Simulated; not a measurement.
A run of the program:

input.yaml

```yaml
crystal:
  lattice:
    - [0.0, 2.5450727058, 2.5450727058]
    - [2.5450727058, 0.0, 2.5450727058]
    - [2.5450727058, 2.5450727058, 0.0]
  atoms:
    - { symbol: Zr, position: [0.0, 0.0, 0.0] }
    - { symbol: O, position: [0.75, 0.75, 0.75] }
    - { symbol: O, position: [0.25, 0.25, 0.25] }
hamiltonian:
  xc: revpbe
  pseudopotentials: { kind: paw }
  dispersion: d3bj
kpoints:
  mp_grid: { grid: [9, 9, 9] }
scf:
  occupations: { method: fermi_dirac, width: 0.05 }
output:
  forces: true
  stress: true
relax:
  f_tol: 0.01
  max_steps: 40
  cell: { stress_tol: 0.05 }
```

Potentials or basis: built-in PAW.

Launch:

```sh
$ dft run input.yaml --threads 2 --pin off --max-ram 5120MiB --backend cpu --events-out ev --progress --plain --runs-dir out
```

Hardware: 2 threads of Arm Neoverse V1, with other jobs on the host.

Estimate the wall time of this run.

It took 2.5 s on 2 threads of Arm Neoverse V1 (shared host), peak memory 0.31 GiB. Counts: scf iterations 18, plane waves 645, k points 35, bands 16, ion steps 4.
